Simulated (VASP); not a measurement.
Here is a VASP 6.6.1 calculation.

Co3Sn.cif

```cif
data_Co3Sn
_cell_length_a 4.17799026
_cell_length_b 4.18532204
_cell_length_c 5.55770383
_cell_angle_alpha 90.00000000
_cell_angle_beta 90.00000000
_cell_angle_gamma 90.00000000
_space_group_name_H-M_alt 'Cmmm'
_space_group_name_Hall '-C 2 2'
_space_group_IT_number 65
loop_
_space_group_symop_operation_xyz
'x,y,z'
'-x,-y,-z'
'-x,-y,z'
'x,y,-z'
'x,-y,-z'
'-x,y,z'
'-x,y,-z'
'x,-y,z'
'x+1/2,y+1/2,z'
'-x+1/2,-y+1/2,-z'
'-x+1/2,-y+1/2,z'
'x+1/2,y+1/2,-z'
'x+1/2,-y+1/2,-z'
'-x+1/2,y+1/2,z'
'-x+1/2,y+1/2,-z'
'x+1/2,-y+1/2,z'
loop_
_atom_site_label
_atom_site_type_symbol
_atom_site_symmetry_multiplicity
_atom_site_Wyckoff_symbol
_atom_site_fract_x
_atom_site_fract_y
_atom_site_fract_z
_atom_site_occupancy
Sn1 Sn 2 a 0.0000000000 0.0000000000 0.0000000000 1
Co1 Co 4 l 0.5000000000 0.0000000000 0.7218940000 1
Co2 Co 2 d 0.0000000000 0.0000000000 0.5000000000 1
```

POSCAR

```
Sn Co
 1.0000000000000000
     4.1779902599999996    0.0000000000000000    0.0000000000000000
     0.0000000000000000    4.1853220400000000    0.0000000000000000
     0.0000000000000000    0.0000000000000000    5.5577038300000003
 Sn  Co 
   2   6
Cartesian
  0.0000000000000000  0.0000000000000000  0.0000000000000000
  2.0889951299999998  2.0926610200000000  0.0000000000000000
  2.0889951299999998  0.0000000000000000  4.0120730486540204
  2.0889951299999998  0.0000000000000000  1.5456307813459800
  0.0000000000000000  2.0926610200000000  4.0120730486540204
  0.0000000000000000  2.0926610200000000  1.5456307813459800
  0.0000000000000000  0.0000000000000000  2.7788519150000002
  2.0889951299999998  2.0926610200000000  2.7788519150000002
```

File INCAR.step1:

```
  PREC = Accurate
  ENCUT = 520
  EDIFF = 1E-6
  ISMEAR = -1
  SIGMA = 0.02
  LREAL = F
  LASPH = T
  NELM = 120
  ALGO = Normal
  ISIF = 2
  LWAVE = F
  LCHARG = T
  ISPIN = 2
  MAGMOM = 0 0 2 2 2 2 2 2
  LORBIT = 11
  LMAXMIX = 4
  LDAU = T
  LDAUTYPE = 2
  LDAUL = -1 2
  LDAUU = 0 7
  LDAUJ = 0 0.5
  LDAUPRINT = 1
  GGA = RP
  IVDW = 13
  NBANDS = 55
```

The input KPOINTS.step1:

```
regular mesh
0
Gamma
  7 7 5
```

Contents of INCAR.step2:

```
  PREC = Accurate
  ENCUT = 520
  EDIFF = 1E-6
  ISMEAR = 0
  SIGMA = 0.05
  LREAL = F
  LASPH = T
  NELM = 120
  ALGO = Normal
  ISIF = 2
  LWAVE = F
  LCHARG = F
  ISPIN = 2
  MAGMOM = 0 0 2 2 2 2 2 2
  LORBIT = 11
  LMAXMIX = 4
  LDAU = T
  LDAUTYPE = 2
  LDAUL = -1 2
  LDAUU = 0 7
  LDAUJ = 0 0.5
  LDAUPRINT = 1
  GGA = RP
  IVDW = 13
  NBANDS = 55
  ICHARG = 11
```

KPOINTS.step2

```
path GXSYGZURTZ,YT,UX,SR
10
line-mode
reciprocal
 0.0000000000  0.0000000000  0.0000000000  G
 0.5000000000  0.0000000000  0.0000000000  X

 0.5000000000  0.0000000000  0.0000000000  X
 0.5000000000  0.5000000000  0.0000000000  S

 0.5000000000  0.5000000000  0.0000000000  S
 0.0000000000  0.5000000000  0.0000000000  Y

 0.0000000000  0.5000000000  0.0000000000  Y
 0.0000000000  0.0000000000  0.0000000000  G

 0.0000000000  0.0000000000  0.0000000000  G
 0.0000000000  0.0000000000  0.5000000000  Z

 0.0000000000  0.0000000000  0.5000000000  Z
 0.5000000000  0.0000000000  0.5000000000  U

 0.5000000000  0.0000000000  0.5000000000  U
 0.5000000000  0.5000000000  0.5000000000  R

 0.5000000000  0.5000000000  0.5000000000  R
 0.0000000000  0.5000000000  0.5000000000  T

 0.0000000000  0.5000000000  0.5000000000  T
 0.0000000000  0.0000000000  0.5000000000  Z

 0.0000000000  0.5000000000  0.0000000000  Y
 0.0000000000  0.5000000000  0.5000000000  T

 0.5000000000  0.0000000000  0.5000000000  U
 0.5000000000  0.0000000000  0.0000000000  X

 0.5000000000  0.5000000000  0.0000000000  S
 0.5000000000  0.5000000000  0.5000000000  R
```

Potentials or basis: VASP PAW PBE potentials, release 64 (Sn_d, Co).

Launch:

```sh
$ ase convert -i cif -o vasp Co3Sn.cif POSCAR
$ cat potpaw_PBE.64/Sn_d/POTCAR potpaw_PBE.64/Co/POTCAR > POTCAR
$ cp INCAR.step1 INCAR
$ cp KPOINTS.step1 KPOINTS
$ mpirun -np 1 vasp_std > vasp.out
$ cp INCAR.step2 INCAR
$ cp KPOINTS.step2 KPOINTS
$ mpirun -np 1 vasp_std > vasp.out
```

Q: What does it give for the band gap along the path?

A: None (metal or under the smearing width).

Q: What does it give for the dispersion energy per atom?

A: -0.943 eV.

Q: Estimate the net moment.

A: 11.02 μB per cell.

Caveat: the log is that of the step along the path at fixed density, whose energy, stress, charges and moments have no meaning; spin-orbit coupling is left out, which moves the levels of the heavy elements; the U is typed as a test and isn't derived for this compound. The state reached can hang on the start; a lower one may exist.

Cost: the RPBE+D4+U band structure behind this (8 atoms in its input) needed 20 min (wall time) on one MPI rank of Intel Xeon 6975P-C (Granite Rapids). The host was shared, so the time is rough.
